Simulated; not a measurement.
# NbP: the effect of functional

Crystal: NbP.

```xyz
4
Lattice="-1.6637 1.6637 5.7016 1.6637 -1.6637 5.7016 1.6637 1.6637 -5.7016" Properties=species:S:1:pos:R:3 pbc="T T T"
Nb    1.6637    0.0000    2.8494
Nb    0.0000    0.0000    5.7002
P     0.0000    1.6637    3.7944
P     0.0000    0.0000    0.9436
```

The cell is a database's computed one.

The cell isn't the ideal one: volume scaled by 0.98.

Alike in all runs:

| Property | Result |
| --- | --- |
| Program | unnamed code |
| Task | single point |
| Potentials or basis | all-electron LAPW, scalar-relativistic |
| Cutoff | 211 eV (chosen from the basis error) |
| Basis error allowed | 0.002 eV/atom |
| k mesh | 11 × 11 × 11 |
| Occupations | fermi-dirac, width 0.05 eV |
| Spin | no spin polarisation |

```tsv
functional	pressure (GPa)
LDA	-5.7
PBEsol	-2.6
r2SCAN	?
```

Problem. What does the run with functional r2SCAN give?

Solution. Pressure 2.3 GPa.

Time and hardware: 3 timed runs behind this (inputs of 4 atoms) took 72 to 96 s of wall time each, on 2 threads of Arm Neoverse V1 or Arm Neoverse V2. The hosts were shared, and the program was a development build.
